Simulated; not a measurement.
FeS (space group P6_3/mmc) relaxed with several functionals (plane waves to 420 eV, scalar-relativistic PAW, no spin-orbit coupling, symmetry kept). The database cell has 14.75 Å³/atom; its temperature or method isn't stated, so the comparison with it is no error of the functional. No moments. Changes this large mean that the database cell isn't near a minimum at this level (missing atoms, another pressure, a lost magnetic state or a collapse).

| functional | conventional cell | V (Å³/atom) | against the database cell (%) | gap on mesh (eV) | largest moment (μB) |
| --- | --- | --- | --- | --- | --- |
| PBE | a = 3.330 Å, b = 3.330 Å, c = 5.091 Å, α = 90.00°, β = 90.00°, γ = 120.00° | 12.22 | -17.1 | 0.00 | 0.00 |
| PBEsol | a = 3.282 Å, b = 3.282 Å, c = 5.011 Å, α = 90.00°, β = 90.00°, γ = 120.00° | 11.69 | -20.8 | 0.00 | 0.00 |
| PBE+D3(BJ) | a = 3.295 Å, b = 3.295 Å, c = 5.042 Å, α = 90.00°, β = 90.00°, γ = 120.00° | 11.85 | -19.7 | 0.00 | 0.00 |

Spin polarisation was left out, and a magnetic state may lie lower.

Cost: 3 runs of about 1.5 core-minutes in all, on Arm Neoverse V2 (shared hosts).